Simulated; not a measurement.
Input file:

```yaml
crystal:
  lattice:
    - [3.9865040276, 0.0, 0.0]
    - [0.0, 3.9865040276, 0.0]
    - [0.0, 0.0, 3.9865040276]
  atoms:
    - { symbol: Mn, position: [0.0, 0.5, 0.5], spin: 3.63 }
    - { symbol: Mn, position: [0.5, 0.0, 0.5], spin: 3.63 }
    - { symbol: Mn, position: [0.5, 0.5, 0.0], spin: 3.63 }
    - { symbol: Ag, position: [0.0, 0.0, 0.0] }
    - { symbol: "N", position: [0.5, 0.5, 0.5] }
basis:
  ecutwfc: 500
kpoints:
  mp_grid: { grid: [10, 10, 10] }
hamiltonian:
  xc: r2scan
scf:
  occupations: { method: gaussian, width: 0.1 }
output:
  forces: true
  stress: true
  eigenvalues: true
  populations: true
magnetization:
  spin_polarized: true
```

Run as
```bash
dft run input.yaml --threads 1 --pin off --max-ram 2560MiB --backend cpu --events-out ev --progress --plain --runs-dir out
```

Computed with an electronic-structure code, DFT r2SCAN, scalar-relativistic, plane waves, PAW.

From the run's log, abridged:

```
Pseudopotentials: kind: paw
Pseudopotential: Mn, paw, valence charge 15, recommended cutoff 500 eV (meta_gga)
Pseudopotential: Ag, paw, valence charge 19, recommended cutoff 500 eV (meta_gga)
Pseudopotential: N, paw, valence charge 5, recommended cutoff 500 eV (meta_gga)
Functional definition: r2SCAN
Crystal: 5 atoms, lattice volume = 63.354 Å³
Basis set: ecut = 500 eV, 1575 PW (Γ), exchange–correlation on 120×120×120 points (64 copies of the dense FFT grid, shifted against one another)
Bands: 48, of which v1, the nominal top of the filled ones, is band 35 counted from 1 (34 counted from 0)
Symmetry: 48 space group operations
Space group: Pm-3m (ITA 221), of the structure as read, at distance tolerance 4.0e-5 Å
Magnetic group: BNS 221.92 (UNI 1594), of the structure as read, at distance tolerance 4.0e-5 Å
k-points: 56 of 1000
Initial density: superposition of atomic densities (chi_scale 0.1, normalization cell, long waves kept (reshape's long-wave potential 0.02 eV rms))
Starting moments: Σ|m| = 10.89 μB on 3 of 5 sites
Initial wavefunctions: pseudopotential atomic-orbital guess
Functional: x = r2scan, c = r2scan; τ floored in thin density (d = 2e-4 eV/Å³)
SCF iter   1: F=—  HF=-19700.035723 eV  |F-HF|=—  |Δ(HF+E_count)|=         —  Δρ=4.86e-2 (↑4.86e-2 ↓3.44e-2) dr2=1.65e0  dr2_τ=5.93e-2  dr2_m=5.96e-1  M=10.657 μB ∫|m|=11.179 μB  β_m=1.00  ethr=2.24e-3  ⟨swp⟩=2.9  Hψ=26507  notcnv=0
Mixer restart at iter 1: flushing history
spin=Collinear: Kerker preconditioning applied to the charge; magnetization (m = ρ↑ − ρ↓) channel mixes plain (no charge-response kernel on spin).
SCF iter   2: F=—  HF=-19700.823482 eV  |F-HF|=—  |Δ(HF+E_count)|=   7.88e-1  Δρ=2.01e-2 (↑2.01e-2 ↓1.83e-2) dr2=6.96e-1  dr2_τ=8.41e-3  dr2_m=1.52e-2  M=10.637 μB ∫|m|=11.439 μB  β_m=1.00  ethr=2.24e-3  ⟨swp⟩=2.7  Hψ=9580  notcnv=0  defer=223  κ⁻¹=1.0e0(r=1)
SCF iter   3: F=—  HF=-19701.731394 eV  |F-HF|=—  |Δ(HF+E_count)|=   9.08e-1  Δρ=1.19e-2 (↑1.19e-2 ↓1.17e-2) dr2=2.65e-1  dr2_τ=3.04e-3  dr2_m=9.09e-4  M=10.667 μB ∫|m|=11.613 μB  β_m=1.00  ethr=1.01e-3  ⟨swp⟩=2.1  Hψ=7652  notcnv=0  defer=381  κ⁻¹=9.0e-2(r=2)
SCF iter   4: F=—  HF=-19702.275942 eV  |F-HF|=—  |Δ(HF+E_count)|=         —  Δρ=6.40e-3 (↑6.40e-3 ↓5.73e-3) dr2=7.07e-2  dr2_τ=1.15e-3  dr2_m=6.36e-4  M=10.736 μB ∫|m|=11.751 μB  β_m=1.00  ethr=3.84e-4  ⟨swp⟩=2.2  Hψ=8683  notcnv=0  defer=376
Mixer restart at iter 4: flushing history
SCF iter   5: F=—  HF=-19702.301682 eV  |F-HF|=—  |Δ(HF+E_count)|=   2.57e-2  Δρ=4.49e-3 (↑4.11e-3 ↓4.49e-3) dr2=3.91e-2  dr2_τ=4.87e-4  dr2_m=1.19e-4  M=10.737 μB ∫|m|=11.742 μB  β_m=1.00  ethr=1.02e-4  ⟨swp⟩=1.5  Hψ=6495  notcnv=0  defer=372  κ⁻¹=1.0e0(r=1)
SCF iter   6: F=—  HF=-19702.325207 eV  |F-HF|=—  |Δ(HF+E_count)|=         —  Δρ=1.47e-3 (↑1.36e-3 ↓1.47e-3) dr2=4.77e-3  dr2_τ=5.05e-5  dr2_m=4.81e-5  M=10.734 μB ∫|m|=11.733 μB  β_m=1.00  ethr=5.66e-5  ⟨swp⟩=2.2  Hψ=10237  notcnv=0  defer=372
Mixer restart at iter 6: flushing history
SCF iter   7: F=—  HF=-19702.325988 eV  |F-HF|=—  |Δ(HF+E_count)|=   7.81e-4  Δρ=1.13e-3 (↑1.11e-3 ↓1.13e-3) dr2=2.84e-3  dr2_τ=2.97e-5  dr2_m=6.30e-6  M=10.736 μB ∫|m|=11.737 μB  β_m=1.00  ethr=6.91e-6  ⟨swp⟩=1.1  Hψ=5457  notcnv=0  defer=372  κ⁻¹=1.0e0(r=1)
SCF iter   8: F=—  HF=-19702.327394 eV  |F-HF|=—  |Δ(HF+E_count)|=   1.41e-3  Δρ=5.10e-4 (↑4.78e-4 ↓5.10e-4) dr2=3.61e-4  dr2_τ=6.48e-6  dr2_m=8.40e-6  M=10.743 μB ∫|m|=11.745 μB  β_m=1.00  ethr=4.12e-6  ⟨swp⟩=2.0  Hψ=7846  notcnv=0  defer=372  κ⁻¹=1.1e-2(r=2)
SCF iter   9: F=—  HF=-19702.327623 eV  |F-HF|=—  |Δ(HF+E_count)|=   2.29e-4  Δρ=3.14e-4 (↑2.61e-4 ↓3.14e-4) dr2=1.37e-4  dr2_τ=2.37e-6  dr2_m=1.16e-6  M=10.745 μB ∫|m|=11.746 μB  β_m=1.00  ethr=5.24e-7  ⟨swp⟩=2.1  Hψ=8101  notcnv=0  defer=369  κ⁻¹=5.1e-3(r=3)
SCF iter  10: F=—  HF=-19702.327704 eV  |F-HF|=—  |Δ(HF+E_count)|=   8.14e-5  Δρ=1.34e-4 (↑9.49e-5 ↓1.34e-4) dr2=1.91e-5  dr2_τ=3.31e-7  dr2_m=1.01e-6  M=10.747 μB ∫|m|=11.749 μB  β_m=1.00  ethr=1.98e-7  ⟨swp⟩=2.0  Hψ=7939  notcnv=0  defer=369  κ⁻¹=1.8e-3(r=4)
SCF iter  11: F=—  HF=-19702.327712 eV  |F-HF|=—  |Δ(HF+E_count)|=   8.20e-6  Δρ=5.84e-5 (↑5.76e-5 ↓5.84e-5) dr2=3.12e-6  dr2_τ=7.75e-8  dr2_m=5.82e-8  M=10.748 μB ∫|m|=11.750 μB  β_m=1.00  ethr=2.78e-8  ⟨swp⟩=2.0  Hψ=7403  notcnv=0  defer=369  κ⁻¹=4.9e-4(r=5)
SCF iter  12: F=—  HF=-19702.327719 eV  |F-HF|=—  |Δ(HF+E_count)|=   6.40e-6  Δρ=3.51e-5 (↑3.48e-5 ↓3.51e-5) dr2=1.10e-6  dr2_τ=2.42e-8  dr2_m=7.84e-9  M=10.748 μB ∫|m|=11.750 μB  β_m=1.00  ethr=4.52e-9  ⟨swp⟩=2.0  Hψ=8744  notcnv=0  defer=369  κ⁻¹=7.0e-5(r=6)
SCF iter  13: F=—  HF=-19702.327722 eV  |F-HF|=—  |Δ(HF+E_count)|=   3.04e-6  Δρ=1.77e-5 (↑1.77e-5 ↓1.73e-5) dr2=3.28e-7  dr2_τ=4.71e-9  dr2_m=5.47e-9  M=10.748 μB ∫|m|=11.750 μB  β_m=1.00  ethr=1.59e-9  ⟨swp⟩=2.0  Hψ=8296  notcnv=0  defer=369  κ⁻¹=2.1e-5(r=7)
SCF iter  14: F=—  HF=-19702.327723 eV  |F-HF|=—  |Δ(HF+E_count)|=   8.56e-7  Δρ=6.07e-6 (↑5.78e-6 ↓6.07e-6) dr2=5.70e-8  dr2_τ=6.62e-10  dr2_m=8.87e-10  M=10.748 μB ∫|m|=11.750 μB  β_m=1.00  ethr=4.76e-10  ⟨swp⟩=2.4  Hψ=8230  notcnv=0  defer=369  κ⁻¹=2.2e-6(r=8)
SCF iter  15: F=-19702.327723 eV  HF=-19702.327723 eV  |F-HF|=1.80e-8  |Δ(HF+E_count)|=   7.73e-8  Δρ=4.48e-6 (↑4.48e-6 ↓4.42e-6) dr2=3.24e-8  dr2_τ=4.21e-10  dr2_m=2.38e-10  M=10.748 μB ∫|m|=11.750 μB  ethr=8.27e-11  ⟨swp⟩=8.4  Hψ=20302  notcnv=0
SCF 1 converged in 15 iterations: F = -19702.327723 eV  dr2 = 3.24e-8
this state was not tested for a lower state beside it, because the mixer in use, unlike msr1, does not test its closes by its own steps (another_mixer; see scf.mixing.algorithm and scf.lower_state_search)
SCF converged after 15 iterations
Magnetization: 10.7478 μB (39.8739 up, 29.1261 down)
Absolute magnetization: 11.7512 μB (∫|ρ↑−ρ↓|, with the PAW one-centre terms)
Spin contamination: 0.3810 ħ² per cell (⟨S²⟩ above its minimum at these occupations)
Per-site moments (μB) at R_I (Å): [(3.22926996, 0.82221645), (3.22926996, 0.82221645), (3.22926996, 0.82221645), (0.01866645, 1.16278966), (-0.06458230, 0.82221645)]
Free energy (F): -19702.327723 eV
Harris-Foulkes:  -19702.327723 eV  (|F-HF|=1.80e-8)
Internal energy: -19702.321622 eV  (E = F + TS)
E sigma→0 (E₀):  -19702.324672 eV
Entropy (-TS):   -0.006101 eV (-1.220 meV/atom)
Fermi energy:    16.434171 eV
--- Per-component energies (eV) ---
  E_band       = -970.177872
  E_kinetic    = 1566.716600
  E_local      = -7914.026339  (includes V_loc(G=0)·N_el)
  E_nonlocal   = 871.247369
  E_hartree    = 3341.039506
  E_xc         = -565.665101
  E_vxc        = -830.496720  (∫ρ·V_xc dr)
  E_paw        = -7990.902724  (= ΣΔE_a)
  E_vpaw       = -1403.076609  (= ΣTr[D̂ρ^β])
  E_aug_tail   = 0.000061  (compensation charges beyond the density's cutoff)
  E_vtau       = 57.370990  (kinetic-family band-sum trace: ∫τ·v_τ [+ j·A + Jᵃ·Aᵃ] dr)
  E_ewald      = -9009.342989
  E_core_change = -1.388005  (= ΣΔE_core)
  E_smearing   = -0.006101  (= −TS)
--- Forces (eV/Å), atoms counted from 1 ---
  atom   1  Mn     0.00000000     0.00000000     0.00000000
  atom   2  Mn     0.00000000     0.00000000     0.00000000
  atom   3  Mn     0.00000000     0.00000000     0.00000000
  atom   4  Ag     0.00000000     0.00000000     0.00000000
  atom   5  N      0.00000000     0.00000000     0.00000000
--- Stress (GPa, compression-positive) ---
        4.071370       0.000000       0.000000
        0.000000       4.071370       0.000000
        0.000000       0.000000       4.071370
  P = ⅓ Tr σ = 4.0714 GPa (40.714 kbar)
--- Band table (eV; the first three rows and the last of 112) ---
  k-point 0 ↑: bands = ["-78.9162", "-68.3763", "-68.3458", "-68.3458", "-41.4907", "-41.4907", "-41.4907", "-35.9348", "-35.9348", "-35.9348", "-35.8229", "-35.8229", "-35.8229", "-35.7891", "-35.7891", "-35.7891", "-1.3573", "9.1476", "10.0215", "10.0215", "10.4387", "10.4387", "10.4387", "11.4996", "11.4996", "11.4996", "12.3567", "12.3567", "12.3567", "13.3807", "13.3807", "14.4439", "14.4439", "14.5243", "14.5243", "14.5243", "14.6059", "14.6418", "14.6418", "14.6418", "17.6249", "20.5525", "20.5525", "20.5525", "23.0044", "23.0044", "27.1316", "27.1316"]
  k-point 1 ↑: bands = ["-78.9162", "-68.3756", "-68.3465", "-68.3458", "-41.4908", "-41.4907", "-41.4907", "-35.9330", "-35.9330", "-35.9318", "-35.8234", "-35.8234", "-35.8231", "-35.7927", "-35.7904", "-35.7904", "-1.3165", "9.2023", "10.0600", "10.0618", "10.4050", "10.4050", "10.4637", "11.2080", "11.4803", "11.4803", "12.3267", "12.4235", "12.4235", "13.3461", "13.3976", "14.4308", "14.4476", "14.4476", "14.5215", "14.5361", "14.5682", "14.6419", "14.6693", "14.6693", "17.7183", "20.0189", "20.6896", "20.6896", "23.0263", "23.6079", "26.7934", "26.9714"]
  k-point 2 ↑: bands = ["-78.9162", "-68.3737", "-68.3483", "-68.3458", "-41.4909", "-41.4906", "-41.4906", "-35.9282", "-35.9282", "-35.9230", "-35.8250", "-35.8250", "-35.8234", "-35.8028", "-35.7939", "-35.7939", "-1.2064", "9.2592", "10.1645", "10.1939", "10.3125", "10.3125", "10.5336", "10.7091", "11.4810", "11.4810", "12.2436", "12.5415", "12.5415", "13.2185", "13.4479", "14.2600", "14.2600", "14.3844", "14.4720", "14.5144", "14.5391", "14.6421", "14.7508", "14.7508", "17.9385", "19.2361", "21.0505", "21.0505", "23.0967", "24.6993", "26.0421", "26.5675"]
  k-point 55 ↓: bands = ["-78.7000", "-63.2325", "-63.2325", "-63.2325", "-41.2662", "-41.2662", "-41.2662", "-31.1756", "-30.9051", "-30.9051", "-30.7052", "-30.7052", "-30.7052", "-30.5679", "-30.5679", "-30.5679", "0.0632", "8.9083", "8.9083", "8.9083", "11.2747", "11.2747", "11.2747", "11.5341", "11.5341", "12.7561", "15.2785", "15.2785", "15.2785", "17.6987", "17.6987", "17.6987", "17.7704", "17.7704", "17.7704", "18.8448", "18.8448", "19.8970", "19.8970", "19.8970", "21.1498", "21.1498", "21.1498", "22.4903", "25.7530", "26.5906", "26.5906", "26.5906"]
--- Löwdin populations: 5 sites ---
  site symbol q [e]    m [muB]
     0     Mn     14.4191     3.7137
     1     Mn     14.4191     3.7137
     2     Mn     14.4191     3.7137
     3     Ag     18.7963    -0.0157
     4      N      6.0327    -0.0470
  spilling = 0.013240 (of n_electrons = 69.000000)
```

The run converged.

The run took 36 s on 1 thread of Intel(R) Xeon(R) 6975P-C (Granite Rapids) (shared host), peak memory 0.76 GiB.

The state reached may not be the lowest one. Moments started parallel, and an antiferromagnetic order may lie lower.